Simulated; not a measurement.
RbHS (P2_1/m) from a database structure, relaxed with r2SCAN, was run in a plane-wave code under altered settings. All numbers are computed, without spin polarisation but where a row says otherwise.

```xyz
6
Lattice="4.5898 0.0000 0.0104 0.0000 5.1382 0.0000 -1.3724 0.0000 6.7616" Properties=species:S:1:pos:R:3 pbc="T T T"
Rb    0.0132    1.2846    5.1528
Rb    3.2042    3.8537    1.6192
H     1.8391    1.2846    2.6837
H     1.3783    3.8537    4.0882
S     0.8598    1.2846    1.7625
S     2.3576    3.8537    5.0094
```

The base run's other keys:
```yaml
kpoints:
  mp_grid: { grid: [4, 2, 2] }
hamiltonian:
  xc: hse06
scf:
  occupations: { method: fixed }
  n_extra_bands: 5
```

It takes 12 iterations with 3137 plane waves at 420 eV and 12 k points, and leaves a mean stress of +0.31 GPa. The gap over this mesh is 4.248 eV. It ran on 4 threads of Arm Neoverse N1, on a shared host.

Outcomes, with energy and stress as changes against the base:
```csv
setting,outcome,ΔF (meV/atom),Δ mean stress (GPa),gap on the mesh (eV),iterations,wall time
"PBE hybrid, exx coeff 0.1, omega 0.3 1/Å",converged,–,+0.3,3.491,11,24 s
"PBE hybrid, exx coeff -0.2, omega 0.5 1/Å",refused,–,–,–,–,0.03 s
scf.occupations: gaussian 0.001,converged,0.0,0.0,4.248,12,25 s
```
A dash marks a value that wasn't obtained or can't be compared. Stress is positive in compression. The base took 25 s. The base's mesh is coarse for a hybrid, so its own values aren't converged.

- PBE hybrid, exx coeff 0.1, omega 0.3 1/Å. That is 10 % exact exchange, screened with ω = 0.3 1/Å, against HSE06's 25 % screened at 0.208 1/Å. The mean stress moves by +0.3 GPa and the gap on the mesh by -0.757 eV (to 3.491). Totals of different functionals aren't comparable.
- PBE hybrid, exx coeff -0.2, omega 0.5 1/Å. The input is refused before any iteration. Error: invalid value for `hamiltonian.xc.exx.coeff`: must be finite and in (0, 1]; got -0.2

Within 1 meV an atom, 0.1 GPa and 0.005 eV of the base stay: scf.occupations: gaussian 0.001.

The stress of a hybrid is loosely converged in these runs.

The meshes of the hybrids are coarse, so their gaps aren't converged to the digits shown.
